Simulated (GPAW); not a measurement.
Ru:

```
Ru
1.0
     2.70580    0.00000    0.00000
    -1.35290    2.34329    0.00000
     0.00000    0.00000    4.28190
Ru
2
Direct
  0.66667 0.33333 0.75000
  0.33333 0.66667 0.25000
```

```yaml
Program: GPAW 26.7.0
Task: relaxation of cell and atoms
Functional: PBEsol
Potentials_or_basis: PAW data sets generated in the run's folder for this functional
Cutoff: 600 eV
Basis: pw
k_mesh: 8 × 8 × 5
Occupations: fermi-dirac, width 0.05 eV
Spin: no spin polarisation
```

At the start: pressure -7.5 GPa; volume 13.57 Å³/atom.

Question: Where does the relaxation end?

Answer: Over 3 steps the energy falls by 6.7 meV/atom and the volume is 13.26 Å³/atom (-2.3 %); space group P6_3/mmc (No. 194, to 0.05 Å).

The path:
```
step  energy change (eV)  largest force (eV/Å)  pressure (GPa)  volume (Å³)
   1              0.0000                0.0000           -7.46        27.15
   2             -0.0115                0.0000           -3.13        26.78
   3             -0.0135                0.0000            0.11        26.53
```

Final structure:
```cif
data_structure
_symmetry_space_group_name_H-M 'P 1'
_symmetry_Int_Tables_number 1
_cell_length_a 2.6862
_cell_length_b 2.6862
_cell_length_c 4.2455
_cell_angle_alpha 90.000
_cell_angle_beta 90.000
_cell_angle_gamma 120.000
_cell_volume 26.53
loop_
_atom_site_label
_atom_site_type_symbol
_atom_site_fract_x
_atom_site_fract_y
_atom_site_fract_z
_atom_site_occupancy
Ru1 Ru 0.66667 0.33333 0.75000 1
Ru2 Ru 0.33333 0.66667 0.25000 1
```

Caveat: the real-space grid changes only in steps as the cell moves.

The PBEsol cell relaxation behind this (2 atoms in its input) took 63 s of wall time on one thread of Arm Neoverse V1. The host was shared, so the time is rough.
